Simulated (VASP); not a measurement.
SiO2 (Quartz):

```
Si O
1.0
     4.89528    0.00000    0.00000
    -2.44764    4.23944    0.00000
     0.00000    0.00000    5.40117
Si O
3 6
Cartesian
  2.6245 0.0000 1.8004
  3.5830 2.2729 3.6008
  1.1354 1.9665 0.0000
  -0.3516 1.7425 4.7995
  1.1144 3.0637 1.1987
  -0.7628 3.6727 2.9991
  1.6849 0.5668 0.6017
  2.0960 2.4969 4.2025
  3.5620 1.1757 2.4021
```

The cell isn't the ideal one: a relaxed cell with its volume scaled by 1.02.

```yaml
Program: VASP 6.6.1
Task: relaxation of shape and atoms at fixed volume
Functional: LDA
Potentials_or_basis: VASP PAW LDA potentials, release 64 (Si, O)
Cutoff: 600 eV
k_mesh: 6 × 6 × 5
Occupations: gaussian, width 0.03 eV
Spin: no spin polarisation
```

At the start: pressure -3.9 GPa; volume 12.45 Å³/atom.

Where does the relaxation end?

Over 10 steps the energy falls by 2.4 meV/atom; space group P3_121 (No. 152, to 0.05 Å).

Step by step:
```
step  energy change (eV)  largest force (eV/Å)  pressure (GPa)
   1              0.0000                0.2315           -3.87
   2             -0.0118                0.1240           -2.76
   3             -0.0161                0.0778           -1.59
   4             -0.0185                0.0743           -1.38
   5             -0.0206                0.1161           -0.95
   6             -0.0215                0.0469           -0.87
   7             -0.0215                0.0385           -0.83
   8             -0.0216                0.0349           -0.81
   9             -0.0218                0.0242           -0.77
  10             -0.0220                0.0034           -0.69
```

Final structure:
```
CELL_PARAMETERS angstrom
4.90036 0.00000 0.00000
-2.45018 4.24384 0.00000
0.00000 0.00000 5.38997
ATOMIC_POSITIONS crystal
Si 0.53292 0.00000 0.33333
Si 0.00000 0.53292 0.66667
Si 0.46708 0.46708 0.00000
O 0.14063 0.41275 0.88453
O 0.58725 0.72788 0.21786
O 0.27212 0.85937 0.55119
O 0.41275 0.14063 0.11547
O 0.72788 0.58725 0.78214
O 0.85937 0.27212 0.44881
```

Time and hardware: the LDA relaxation behind this (9 atoms in its input) took 3.5 min on 4 MPI ranks of AMD EPYC 7R13 (Zen 3). Command: `mpirun -np 4 vasp_std > vasp.out`. The host was shared with other jobs.
